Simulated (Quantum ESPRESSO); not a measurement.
**AlAs: zone-centre phonons under several settings**

```xyz
2
Lattice="0.0000 2.8304 2.8304 2.8304 0.0000 2.8304 2.8304 2.8304 0.0000" Properties=species:S:1:pos:R:3 pbc="T T T"
As    4.2456    4.2456    4.2456
Al    0.0000    0.0000    0.0000
```

All runs used Quantum ESPRESSO 7.5; no spin polarisation; occupations smeared at first, fixed for the response.

| level | potentials | k mesh (s: shifted) | geometry | cutoff (eV) | volume (Å³/atom) | pressure (GPa) | lowest optical mode without the field (cm⁻¹) | sum of the Born charges (e) |
| --- | --- | --- | --- | --- | --- | --- | --- | --- |
| LDA | PseudoDojo 0.4.1 SR LDA standard | 4 × 4 × 4s | relaxed cell | 1088 | 22.22 | -0.1 | 359 | -0.07 |
| vdW-DF-cx | PseudoDojo 0.4.1 SR PBE standard | 6 × 6 × 6s | given cell, atoms relaxed | 1143 | 22.67 | 0.8 | 357 | 0.00 |
| PBEsol | PseudoDojo 0.4.1 SR PBEsol standard | 4 × 4 × 4s | relaxed cell | 1143 | ? | 0.0 | ? | ? |
| AM05 | PseudoDojo 0.4.1 SR PBE standard | 6 × 6 × 6s | given cell, atoms relaxed | 1143 | 22.67 | 0.8 | 358 | 0.00 |
| BLYP | PseudoDojo 0.4.1 SR PBE standard | 6 × 6 × 6s | relaxed cell | 1143 | 24.34 | 0.1 | 332 | 0.00 |

What stands in the row left open?

Volume 22.84 Å³/atom; lowest optical mode without the field 354 cm⁻¹; sum of the Born charges -0.07 e.

Caveats: the potentials were made for another functional, which shifts forces and pressure (some runs).

For the row left open. Caveat: the k mesh is coarse; the Born charges break their sum rule by 0.07 e, a sign of too thin a mesh.

Cost: 5 timed runs behind this took 5.4 to 41 min of wall time each (median 12 min), on one thread of various Arm Neoverse and Intel Xeon processors. Among them: AM05 phonon run, 5.4 min; BLYP phonon run, 7.6 min; vdW-DF-cx phonon run, 12 min. The times give a sense of scale, and aren't a controlled comparison. The hosts were shared, so the times are rough.
